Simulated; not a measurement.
# Rb2ZrCl6: reading a single point

```
Zr Rb Cl
1.0
     0.00000    5.16214    5.16214
     5.16214    0.00000    5.16214
     5.16214    5.16214    0.00000
Zr Rb Cl
1 2 6
Direct
  0.00000 0.00000 0.00000
  0.25000 0.25000 0.25000
  0.75000 0.75000 0.75000
  0.76000 0.24000 0.24000
  0.24000 0.76000 0.24000
  0.24000 0.76000 0.76000
  0.76000 0.24000 0.76000
  0.24000 0.24000 0.76000
  0.76000 0.76000 0.24000
```

Level: r2SCAN, no spin polarisation; 500 eV; 5×5×5 Γ-centred mesh; fermi-dirac occupations (width 0.1 eV); the program, fixed geometry.

**Stress.** The pressure is -0.5 GPa (compression positive), so with the atoms held at these fractions the cell is close to zero pressure.
**Forces.** Nearly at rest: the largest force is 0.028 eV/Å.
**Electronic structure.** The gap is 4.03 eV, indirect (the least direct gap found is 4.04 eV). A semilocal functional usually gives too small a gap.
**Band edges.** Within 0.7 eV of the edges, the states project mainly on Cl p (99 %) below the gap and on Zr d (78 %) and Cl p (17 %) above it.
**Charges.** Bader charges in e: Rb +0.90, Zr +2.46, Cl -0.71. In the mean Zr gives up most and Cl takes most.

Origin: a database entry at a rescaled volume.

The run behind this (9 atoms in its input) needed 62 s of wall time on one thread (processor not recorded). The program was a development build.
